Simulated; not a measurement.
## Re2C: do energies and stresses tell the same story?

These are results of DFT r2SCAN, scalar-relativistic, plane waves, PAW, not measurements.

Plane waves to 500 eV, a k mesh through Γ of 12×12×4 on the computed 6-atom cell and Gaussian smearing (0.10 eV); no spin polarisation.

Relaxed cell: P6_3/mmc, a = 2.847 Å, b = 2.847 Å, c = 9.842 Å, α = 90.00°, β = 90.00°, γ = 120.00°, 6 atoms in the primitive cell. Whether it is the stable form of this composition wasn't checked.

Energies at zero smearing and pressures from the stress tensor, at volumes with shape and atoms relaxed:
```tsv
V (Å³/atom)	E − E(first) (meV/atom)	P (GPa)
10.131	0.00	71.47
10.476	-129.16	48.99
10.821	-213.63	29.92
11.167	-260.19	13.74
11.512	-274.57	0.00
11.858	-261.64	-11.66
12.203	-225.56	-21.54
12.663	-147.46	-32.39
```

Task: Check P = −dE/dV between neighbouring volumes, and get the bulk modulus from the pressures alone.

Result: With 1 eV/Å³ = 160.2 GPa:
```csv
middle V (Å³/atom),−ΔE/ΔV (GPa),mean P (GPa)
10.303,59.917,60.230
10.649,39.188,39.458
10.994,21.600,21.830
11.339,6.671,6.868
11.685,-5.999,-5.831
12.030,-16.741,-16.599
12.433,-27.170,-26.962
```

The two differ by 0.31 GPa at most. The mean of two end pressures misses the average over a step by about ΔV² P″/12, up to 0.30 GPa here; with that taken off 0.01 GPa remains. Around V = 11.512 Å³/atom, the two neighbours give B = −V ΔP/ΔV = 11.512 × 25.40 / 0.691 = 423.3 GPa, against B0 = 420.7 GPa from the Birch–Murnaghan fit of the energies.

Spin–orbit coupling is left out, which can shift energies with elements as heavy as these.

Cost: 9 runs of about 23 core-minutes in all, on Intel Xeon Processor @ 2.50GHz (Skylake/Cascade Lake) (shared hosts).